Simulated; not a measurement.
## ScF₃: strain energy, fitted

ScF₃, Pm-3m, a = 4.030 Å. The structure is a COD entry; whether it is the stable form wasn't checked. The program: r2SCAN, PAW, 500 eV, Γ-centred 6×6×6 mesh on 4 atoms, Gaussian smearing 0.02 eV; no spin polarisation. Series: biaxial strain in the a-b plane, c and atoms relaxed; x is the strain in per cent. y is the free energy over the unstrained cell, V0 = 16.366 Å³/atom.

```tsv
x (%)	y (meV/atom)
-3.0	27.92
-2.0	11.98
-1.0	2.89
0.0	0.00
1.0	2.68
2.0	?
3.0	22.73
```

**Question.** Fit y = c2 x² + c3 x³ to the other rows, turn c2 into a modulus, and predict the missing energy.

**Answer.** Least squares on the rows shown. y = 2.8126 x² − 0.095916 x³. In eV per unit strain² c2 is 28.13; M is the biaxial modulus (E = M V0 ε²): 28.13 × 160.2 / (16.366) = 275 GPa. At x = 2.0 the fit asked for gives 10.48 meV/atom. The run gave 10.43 meV/atom, so the fit is 0.05 meV/atom too high, within twice the rms miss on the fitted rows (0.03 meV/atom).

Time and hardware: 14 of the runs behind this (inputs of 4 atoms) took 7.1 to 39 s of wall time each (median 15 s), on one thread of Arm Neoverse N1 or Arm Neoverse V1. The hosts were shared, so the times are rough. The program was a development build.
